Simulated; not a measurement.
**Deforming GaSb**

```yaml
crystal:
  lattice:
    - [0.00000, 3.05900, 3.05900]
    - [3.05900, 0.00000, 3.05900]
    - [3.05900, 3.05900, 0.00000]
  atoms:
    - { symbol: Ga, position: [0.00000, 0.00000, 0.00000] }
    - { symbol: Sb, position: [0.75000, 0.75000, 0.75000] }
```

Atom numbers follow the list: Ga1, Sb2.

Conventional cell: a = 6.118 Å, b = 6.118 Å, c = 6.118 Å, α = 90.00°, β = 90.00°, γ = 90.00°. Ga (atom 1) has 4 Sb at 2.65 Å as nearest neighbours. Sb (atom 2) is surrounded by 4 Ga at 2.65 Å.

The cell is COD entry 9008847, as deposited and not checked against the literature; nothing was relaxed. It differs from other determinations.

No spin–orbit coupling, which matters for the heavy atoms here.

Theory: DFT, PBE, all-electron LAPW, scalar-relativistic.

Settings: a Γ-centred 12×12×12 k mesh, Fermi–Dirac smearing of 0.08 eV, basis error target 1 meV/atom, no spin polarisation.

The unchanged cell is at 2.34 GPa, so energy changes include a term −P ΔV where the volume moves.

x, y and z are the Cartesian axes of the cell as listed; fractional coordinates follow a strain, and an engineering shear is twice the off-diagonal strain component.

With x and y strained by +2 %, z held: energy change -8 meV/atom; stress change (xx, yy, zz, yz, xz, xy) -2.28, -2.28, -1.48, 0.00, 0.00, 0.00 GPa, compression positive.

**Question.** With this change (z strained by -1 % at fixed volume), what becomes of the energy and stress?

**Answer.** Energy change under 1 meV/atom; stress change (xx, yy, zz, yz, xz, xy) -0.21, -0.21, 0.41, 0.00, 0.00, 0.00 GPa, compression positive.

**Question.** With this change (atom 1 (Ga) moved by (0.1155, 0.1155, 0.1155) Å), what becomes of the energy and stress and forces?

**Answer.** Energy change +65 meV/atom; stress change (xx, yy, zz, yz, xz, xy) 0.67, 0.67, 0.67, -1.92, -1.92, -1.92 GPa, compression positive; change of the force on Ga1 (-0.664, -0.664, -0.664) eV/Å.

**Question.** What force constant does this one finite step give for Ga1 along its displacement (all its periodic images move with it)?

**Answer.** k = −ΔF·u/|u|² = 5.75 eV/Å², so the force pulls the atom back.

Cost: 4 timed runs behind this (inputs of 2 atoms) took 41 s to 2.1 min of wall time each, on one thread of Arm Neoverse V2. Launch command: `dft run input.yaml --threads 1 --pin off --max-ram 2048MiB --backend cpu --events-out ev --progress --plain --runs-dir out`. The hosts were shared with other jobs. The program was a development build.
